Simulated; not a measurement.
A plane-wave DFT run (scalar-relativistic PAW potentials unless the input names others): input and command.

```yaml
crystal:
  lattice:
    - [0.0, 2.6144682827, 2.6144682827]
    - [2.6144682827, 0.0, 2.6144682827]
    - [2.6144682827, 2.6144682827, 0.0]
  atoms:
    - { symbol: Be, position: [0.0, 0.0, 0.0] }
    - { symbol: Se, position: [0.25, 0.25, 0.25] }
basis:
  ecutwfc: 420
kpoints:
  mp_grid: { grid: [8, 8, 8] }
hamiltonian:
  xc: pbe
scf:
  occupations: { method: gaussian, width: 0.02 }
  max_iter: 75
output:
  forces: true
  eigenvalues: true
  stress: true
total_charge: 0.5
```

```bash
dft run input.yaml --threads 1 --pin off --max-ram 2560MiB --backend cpu --events-out ev --progress --plain --runs-dir out
```

Abridged log:
```
Pseudopotentials: kind: paw
Pseudopotential: Be, paw, valence charge 2, recommended cutoff 420 eV (normal)
Pseudopotential: Se, paw, valence charge 16, recommended cutoff 420 eV (normal)
Functional definition: PBE
Crystal: 2 atoms, lattice volume = 35.742 Å³
Basis set: ecut = 420 eV, 725 PW (Γ), exchange–correlation on 50×50×50 points (8 copies of the dense FFT grid, shifted against one another)
Bands: 13, of which v1, the nominal top of the filled ones, is band 9 counted from 1 (8 counted from 0)
Symmetry: 24 space group operations
Space group: F-43m (ITA 216), of the structure as read, at distance tolerance 3.3e-5 Å
k-points: 29 of 512 (time reversal used)
Initial density: superposition of atomic densities (neutral atoms scaled as one to the charged cell's electrons: chi_scale 0, normalization atom), corrected by the library's trained network
Initial wavefunctions: pseudopotential atomic-orbital guess
Functional: x = pbe(κ = 0.804, μ = 0.21951497), c = pbe(β = 0.06672455)
SCF iter   1: F=—  HF=-5567.241806 eV  |F-HF|=—  |Δ(HF+E_count)|=         —  Δρ=6.88e-2  dr2=1.80e0  ethr=1.77e-3  ⟨swp⟩=6.4  Hψ=2411  notcnv=0
SCF iter   2: F=—  HF=-5566.251522 eV  |F-HF|=—  |Δ(HF+E_count)|=   9.90e-1  Δρ=1.61e-2  dr2=4.08e-2  ethr=1.77e-3  ⟨swp⟩=3.3  Hψ=1101  notcnv=0  defer=10
SCF iter   3: F=—  HF=-5566.289548 eV  |F-HF|=—  |Δ(HF+E_count)|=   3.80e-2  Δρ=6.99e-3  dr2=2.50e-2  ethr=2.33e-4  ⟨swp⟩=2.2  Hψ=739  notcnv=0  defer=10
SCF iter   4: F=—  HF=-5566.273788 eV  |F-HF|=—  |Δ(HF+E_count)|=   1.58e-2  Δρ=3.74e-3  dr2=6.85e-3  ethr=1.43e-4  ⟨swp⟩=2.1  Hψ=736  notcnv=0  defer=10
SCF iter   5: F=—  HF=-5566.271845 eV  |F-HF|=—  |Δ(HF+E_count)|=   1.94e-3  Δρ=6.20e-4  dr2=1.69e-4  ethr=3.91e-5  ⟨swp⟩=3.3  Hψ=746  notcnv=0  defer=10
SCF iter   6: F=—  HF=-5566.271825 eV  |F-HF|=—  |Δ(HF+E_count)|=   1.93e-5  Δρ=7.00e-5  dr2=2.02e-6  ethr=9.68e-7  ⟨swp⟩=2.0  Hψ=450  notcnv=0  defer=10
SCF iter   7: F=—  HF=-5566.271845 eV  |F-HF|=—  |Δ(HF+E_count)|=   1.94e-5  Δρ=7.01e-6  dr2=7.88e-9  ethr=5.71e-10  ⟨swp⟩=4.8  Hψ=2197  notcnv=0
SCF iter   8: F=-5566.271845 eV  HF=-5566.271845 eV  |F-HF|=0.00e0  |Δ(HF+E_count)|=   2.08e-9  Δρ=6.05e-7  dr2=1.01e-10  ethr=4.50e-11  ⟨swp⟩=1.8  Hψ=1213  notcnv=0
SCF 1 converged in 8 iterations: F = -5566.271845 eV  dr2 = 1.01e-10
SCF converged after 8 iterations
Free energy (F): -5566.271845 eV
Harris-Foulkes:  -5566.271845 eV  (|F-HF|=0.00e0)
Internal energy: -5566.271436 eV  (E = F + TS)
E sigma→0 (E₀):  -5566.271640 eV
Entropy (-TS):   -0.000409 eV (-0.204 meV/atom)
Fermi energy:    5.240358 eV
--- Forces (eV/Å), atoms counted from 1 ---
  atom   1  Be     0.00000000     0.00000000     0.00000000
  atom   2  Se     0.00000000     0.00000000     0.00000000
--- Stress (GPa, compression-positive) ---
        1.271881       0.000000       0.000000
        0.000000       1.271881       0.000000
        0.000000       0.000000       1.271881
  P = ⅓ Tr σ = 1.2719 GPa (12.719 kbar)
```

Problem. Find the fault.

Solution. The fault is a net charge on a solid that should be neutral, 0.5 electrons a cell too few, offset by a uniform background, so that energy and pressure hang on that convention (total_charge: not typed → 0.5, the first being the value of the sound run). Setting it back cures it. The run converged all the same, with a total energy on another zero, pressure 1.27 GPa (with the neutralising background of the charged cell), largest force 0.000 eV/Å, no gap on the mesh, so convergence alone doesn't show that an input is right. A reference run from the same start on usual settings converged with pressure -2.09 GPa, largest force 0.000 eV/Å, gap on the mesh 2.73 eV.

Time: 1.7 s on 1 thread of Arm Neoverse V2, with other jobs on the host, peak memory 0.28 GiB.